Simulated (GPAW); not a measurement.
HgSe:

```
Hg Se
1.0
     0.00000    3.03900    3.03900
     3.03900    0.00000    3.03900
     3.03900    3.03900    0.00000
Hg Se
1 1
Cartesian
  0.0000 0.0000 0.0000
  4.5585 4.5585 4.5585
```

- Program: GPAW 26.7.0
- Task: relaxation of cell and atoms
- Functional: RPBE
- Potentials or basis: the program's PAW data sets (release 1.2.1) made for this functional
- Cutoff: 600 eV
- Basis: pw
- k mesh: 8 × 8 × 8
- Occupations: fermi-dirac, width 0.05 eV
- Spin: no spin polarisation

At the start: pressure 7.1 GPa; volume 28.07 Å³/atom.

Q: How do energy, volume and symmetry change on relaxing?

A: Over 10 steps the energy falls by 81.0 meV/atom and the volume is 32.43 Å³/atom (+15.6 %); space group F-43m (No. 216, to 0.05 Å).

Step by step:
```
step  energy change (eV)  largest force (eV/Å)  pressure (GPa)  volume (Å³)
   1              0.0000                0.0000            7.15        56.13
   2             -0.0433                0.0000            5.89        57.20
   3             -0.1042                0.0000            3.84        59.21
   4             -0.1499                0.0000            1.60        61.95
   5             -0.1616                0.0000           -0.35        65.11
   6             -0.1616                0.0000           -0.34        65.10
   7             -0.1617                0.0000           -0.33        65.06
   8             -0.1618                0.0000           -0.30        65.01
   9             -0.1619                0.0000           -0.26        64.94
  10             -0.1620                0.0000           -0.22        64.87
```

Final structure:
```
Hg Se
1.0
     0.00000    3.18906    3.18906
     3.18906    0.00000    3.18906
     3.18906    3.18906    0.00000
Hg Se
1 1
Cartesian
  0.0000 0.0000 0.0000
  4.7836 4.7836 4.7836
```

Caveat: the real-space grid changes only in steps as the cell moves; the volume moved by over 15 % at a fixed basis, so the end points are rough; the volume moved by +16 % from the deposited cell, more than functionals usually miss.

The RPBE cell relaxation behind this (2 atoms in its input) needed 2.4 min on one thread of Arm Neoverse V2. The host was shared, so the time is rough.
